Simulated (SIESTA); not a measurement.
NbIr under changes of volume

One of the cells (15.684 Å³/atom); the others are scaled copies at fixed shape and fractional positions:

```
Ir Nb
1.0
     2.85035    0.00000    0.00000
     0.00000    2.85035    0.00000
     0.00000    0.00000    3.86100
Ir Nb
1 1
Direct
  0.00000 0.00000 0.00000
  0.50000 0.50000 0.50000
```

```yaml
Program: SIESTA 5.4.2
Functional: LDA
Potentials_or_basis: PseudoDojo 0.4 standard (LDA files)
Basis: DZP (energy shift 0.003 Ry; two zetas on semicore shells)
Grid_cutoff: 800 Ry
Energy_shift: 0.003 Ry
k_mesh: 9 × 9 × 7
Occupations: fermi-dirac, width 0.05 eV
Spin: no spin polarisation
```

```tsv
volume (Å³/atom)	energy over the lowest point (meV/atom)	pressure (GPa)
14.743	31.40	15.5
15.057	8.73	8.0
15.371	0.00	1.3
15.684	3.59	-4.7
15.998	18.16	-10.0
16.312	42.74	-14.8
16.625	?	?
```

Problem. What does the run at 16.625 Å³/atom give?

Solution. Energy over the lowest point 76.11 meV/atom; pressure -19.1 GPa.

Worked out: A Birch-Murnaghan fit of order 3 (a polynomial in V^(-2/3)) to the other rows has its minimum at 15.43 Å³/atom with B0 = V·E''(V) = 303 GPa and B' = 4.5 at fixed shape and positions, which overstates the stiffness. It gives 75.98 meV/atom at 16.625 Å³/atom, against the run's 76.11, and -dE/dV = -19.1 GPa, against -19.1.

Energies are extrapolated to zero smearing.

Caveats: short orbitals over semicore shells can move pressures by several GPa; the basis of atomic orbitals isn't converged, which shifts pressures, moduli and gaps.

Time and hardware: 7 timed runs behind this (LDA single point; inputs of 2 atoms) needed 72 to 77 s of wall time each (median 76 s), on one thread of Arm Neoverse V2. Launch command of the longest: `siesta NbIr.fdf > NbIr.out 2>&1`. The hosts were shared with other jobs, which can slow a run.
